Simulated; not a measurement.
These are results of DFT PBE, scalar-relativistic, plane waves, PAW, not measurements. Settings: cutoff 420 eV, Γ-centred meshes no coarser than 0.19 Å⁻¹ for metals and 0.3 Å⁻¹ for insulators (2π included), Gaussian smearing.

These are static lattice energies at zero pressure. The comparison covers the computed candidates alone. The k mesh leaves about 4 meV/atom of noise in metals. Magnetic atoms first started from parallel or listed moments, and other orders weren't tried. The functional can misorder magnetic and non-magnetic phases.

5 distinct structures were compared, and only named types are asked about.

**Question.** Which is lower for FeNi3, the A15 or the Cu3Au (L1_2) structure, and by how much?

**Answer.** The Cu3Au (L1_2) structure, by 146 meV/atom. It takes 11.1 Å³/atom against 11.4.

**Question.** Which is lower for FeNi3, the A15 or the TiAl3 (D0_22) structure, and by how much?

**Answer.** The TiAl3 (D0_22) structure, by 129 meV/atom. It takes 11.1 Å³/atom against 11.4.

**Question.** Which is lower for FeNi3, the Cu3Au (L1_2) or the TiAl3 (D0_22) structure, and by how much?

**Answer.** The Cu3Au (L1_2) structure, by 17 meV/atom. It takes 11.1 Å³/atom against 11.1.

Cost: 9 of the runs behind this (PBE cell relaxation) took 12 s to 11 min of wall time each (median 84 s), on 1 to 4 threads of various Arm Neoverse and Intel Xeon processors. Launch command of the longest: `dft run input.yaml --threads 1 --pin off --max-ram 2560MiB --backend cpu --events-out ev --progress --plain --runs-dir out`. The hosts were shared with other jobs. The program was a development build.
